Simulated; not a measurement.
## How far is PAW off for Ca₂AsI?

```xyz
4
Lattice="2.1985 1.2693 7.4300 -2.1985 1.2693 7.4300 0.0000 -2.5386 7.4300" Properties=species:S:1:pos:R:3 pbc="T T T"
Ca    0.0000    0.0000    5.1557
Ca    0.0000    0.0000   17.1343
As    0.0000    0.0000   11.1450
I     0.0000    0.0000    0.0000
```

Atoms are numbered in the order listed.

The cell is COD entry 1538039, as deposited and not checked against the literature; nothing was relaxed.

No spin–orbit coupling, which matters for the heavy atoms here.

Methods: DFT, PBEsol, PAW with the program's default frozen-core files, scalar-relativistic; DFT, PBEsol, all-electron PAW with datasets made for the crystal, scalar-relativistic; DFT, PBEsol, all-electron LAPW, scalar-relativistic.

For PAW: a Γ-centred 7×7×7 k mesh, Fermi–Dirac smearing of 0.03 eV, cutoff 420 eV, no spin polarisation; the PAW files were made with PBE, and the program remakes their frozen cores for this functional. The crystal-made all-electron datasets (AE datasets) take a cutoff of 280 eV at this cell. LAPW targets a basis error of 1 meV/atom. The runs share mesh, smearing and spin set-up. Plane-wave (PAW) pressures include the program's estimate of the Pulay term.

Stress and pressure are positive in compression.

Spin–orbit coupling is left out, which moves gradients at and beside heavy atoms by some per cent and at worst by a factor of two.

Levels count from the top of the valence band.

```tsv
quantity	PAW	AE datasets	LAPW
pressure (GPa)	-1.42	-1.42	-1.42
stress xx (GPa)	-1.55	-1.55	-1.55
stress zz (GPa)	-1.17	-1.17	-1.17
force on Ca1, z (eV/Å)	-0.046	-0.046	-0.046
band gap (eV)	1.484	1.484	1.484
highest filled level at S2 (eV)	-0.441	-0.441	-0.441
lowest empty level at S2 (eV)	2.707	2.706	2.706
highest filled level at F (eV)	-0.305	-0.304	-0.304
lowest empty level at F (eV)	1.484	1.484	1.484
highest filled level at L (eV)	-0.309	-0.309	-0.309
lowest empty level at L (eV)	2.151	2.150	2.150
largest principal field gradient Vzz at Ca1 (10²¹ V/m²)	1.62	1.62	–
largest principal field gradient Vzz at As3 (10²¹ V/m²)	2.47	2.48	–
largest principal field gradient Vzz at I4 (10²¹ V/m²)	2.94	2.95	–
```

Cost: 3 timed runs behind this (inputs of 4 atoms) needed 47 to 74 s of wall time each, on one thread of Arm Neoverse V1. Launch command: `dft run input.yaml --threads 1 --pin off --max-ram 4096MiB --backend cpu --events-out ev --progress --plain --runs-dir out`. The hosts were shared, so the times are rough. The program was a development build.
